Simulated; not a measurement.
Molecular dynamics on a 1×1×1 supercell (3 atoms) of CdCl2 (R-3m), relaxed with r2SCAN+rVV10. Forces come from PBEsol in a PAW code: Langevin thermostat and barostat (NPT), 300 K, steps of 2 fs. Classical nuclei, no spin polarisation; a few dozen steps show the first response, not equilibrium.

```yaml
crystal:
  lattice:
    - [1.9164331399, 1.1064531892, 5.82054406]
    - [-1.9164331399, 1.1064531892, 5.82054406]
    - [0.0, -2.2129063784, 5.82054406]
  atoms:
    - { symbol: Cd, position: [0.0, 0.0, 0.0] }
    - { symbol: Cl, position: [0.2511284407, 0.2511284407, 0.2511284407] }
    - { symbol: Cl, position: [0.7488715593, 0.7488715593, 0.7488715593] }
kpoints:
  mp_grid: { grid: [4, 4, 4] }
hamiltonian:
  xc: pbesol
scf:
  occupations: { method: fermi_dirac, width: 0.026 }
md:
  ensemble: npt_langevin
  temperature: 300
  timestep: 2.0
  n_steps: 30
  initial_velocities: maxwell_boltzmann
  seed: 744
```

Run as `dft run input.yaml --threads 4 --pin off --max-ram 3686MiB --backend cpu --events-out ev --progress --plain --runs-dir out`. It took 38 s on 4 threads of Arm Neoverse V1, with other jobs on the host, load about 0.8 per core; peak host memory 0.47 GiB.

```csv
step,t (fs),T (K),free energy F from step 0 (meV/atom),kinetic energy (meV/atom),pressure (GPa),volume (Å³/atom),largest force (eV/Å)
0,0,200,0.0,25.9,-0.23,24.68,0.15
1,2,189,-0.5,24.5,-0.06,24.68,0.12
2,4,141,-0.7,18.2,0.11,24.66,0.09
3,6,163,-0.7,21.0,0.31,24.64,0.09
4,8,131,-0.3,17.0,0.49,24.61,0.13
5,10,116,0.3,15.0,0.70,24.56,0.16
6,12,106,1.0,13.7,0.89,24.50,0.19
7,14,111,1.8,14.4,1.06,24.46,0.22
8,16,121,2.7,15.7,1.20,24.43,0.25
9,18,116,3.4,15.0,1.27,24.41,0.28
10,20,135,4.1,17.5,1.33,24.41,0.31
11,22,135,4.8,17.4,1.34,24.41,0.33
12,24,191,5.6,24.6,1.39,24.42,0.37
13,26,212,6.6,27.4,1.43,24.44,0.40
14,28,188,7.6,24.4,1.43,24.46,0.44
15,30,182,8.6,23.5,1.38,24.49,0.47
16,32,148,9.4,19.2,1.25,24.55,0.50
17,34,137,10.0,17.7,1.09,24.60,0.52
18,36,136,10.4,17.6,0.91,24.65,0.53
19,38,75,10.8,9.7,0.64,24.73,0.53
20,40,42,11.0,5.4,0.40,24.82,0.53
21,42,21,11.2,2.7,0.20,24.91,0.53
22,44,27,11.2,3.5,0.05,24.98,0.53
23,46,27,11.3,3.4,-0.07,25.04,0.52
24,48,39,11.2,5.1,-0.19,25.10,0.51
25,50,30,11.3,3.9,-0.33,25.14,0.50
26,52,46,11.3,6.0,-0.41,25.16,0.49
27,54,54,11.2,6.9,-0.46,25.16,0.47
28,56,48,11.2,6.2,-0.52,25.16,0.46
29,58,52,11.2,6.8,-0.59,25.17,0.45
30,60,57,10.9,7.4,-0.63,25.18,0.44
```

The temperature starts at 200 K, is lowest at step 21 (21 K, 42 fs) and ends at 57 K. The first value is 2/3 of the setting, since velocities are drawn without the motion of the centre of mass and T is counted over all atoms.

Positions (Å) and forces (eV/Å) at step 30:
```
cell (Å): 1.929 1.114 5.859; -1.929 1.114 5.859; 0.000 -2.228 5.859
Cd  -0.009  -0.009   0.014    -0.213   0.377  -0.054
Cl  -0.101   0.116   4.424     0.218  -0.172   0.167
Cl  -0.012   0.091  13.151    -0.006  -0.204  -0.113
```
